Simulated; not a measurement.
**CsCl: from pressures at one cell to lattice constants**

```cif
data_structure
_symmetry_space_group_name_H-M 'P 1'
_symmetry_Int_Tables_number 1
_cell_length_a 4.9639
_cell_length_b 4.9639
_cell_length_c 4.9639
_cell_angle_alpha 60.000
_cell_angle_beta 60.000
_cell_angle_gamma 60.000
_cell_volume 86.49
loop_
_atom_site_label
_atom_site_type_symbol
_atom_site_fract_x
_atom_site_fract_y
_atom_site_fract_z
_atom_site_occupancy
Cs1 Cs 0.00000 0.00000 0.00000 1
Cl1 Cl 0.50000 0.50000 0.50000 1
```

The runs use the primitive cell with vectors (0.000, 3.510, 3.510), (3.510, 0.000, 3.510), (3.510, 3.510, 0.000) Å, to which the k mesh refers.

The cell is COD entry 9008620, as deposited and not checked against the literature; nothing was relaxed.

Spin–orbit coupling is left out, though it moves levels of the heavy atoms by tenths of an eV or more.

All-electron LAPW, scalar-relativistic.

Numerical set-up: a Γ-centred 6×6×6 k mesh, Fermi–Dirac smearing of 0.02 eV, basis error target 0.5 meV/atom, no spin polarisation.

With PBE, a Birch–Murnaghan fit over five volumes gives V0 = 44.31 Å³/atom, B0 = 12.2 GPa and B0′ = 5.12. At the listed cell (43.24 Å³/atom) the functionals give these pressures:

| functional | P (GPa) |
| --- | --- |
| PBE | 0.32 |
| LDA | -1.73 |
| PBEsol | -0.67 |
| r²SCAN | -0.08 |

**Question.** Taking the stiffness at this cell, B = B0 + B0′P = 13.8 GPa, to hold for all functionals, estimate each one's zero-pressure volume for this shape.

**Answer.** Murnaghan's form from the cell, V0 = V (1 − B0′P/B)^(−1/B0′), gives PBEsol 41.41, r²SCAN 43.00 Å³/atom, against 44.31 for PBE; in length, PBEsol -2.2 %, r²SCAN -1.0 % from PBE. Each functional's own stiffness differs, by 20 to 30 % at times, and the shifts of volume are uncertain by as much. LDA lies too far from zero pressure for this estimate.

Cost: 8 timed runs behind this (inputs of 2 atoms) took 2.9 to 9.6 s of wall time each (median 4.4 s), on one thread of Arm Neoverse V1 (where recorded). Launch command of the longest: `dft run input.yaml --threads 1 --pin off --max-ram 2048MiB --backend cpu --events-out ev --progress --plain --runs-dir out`. Some hosts were shared, so the times are rough. The program was a development build.
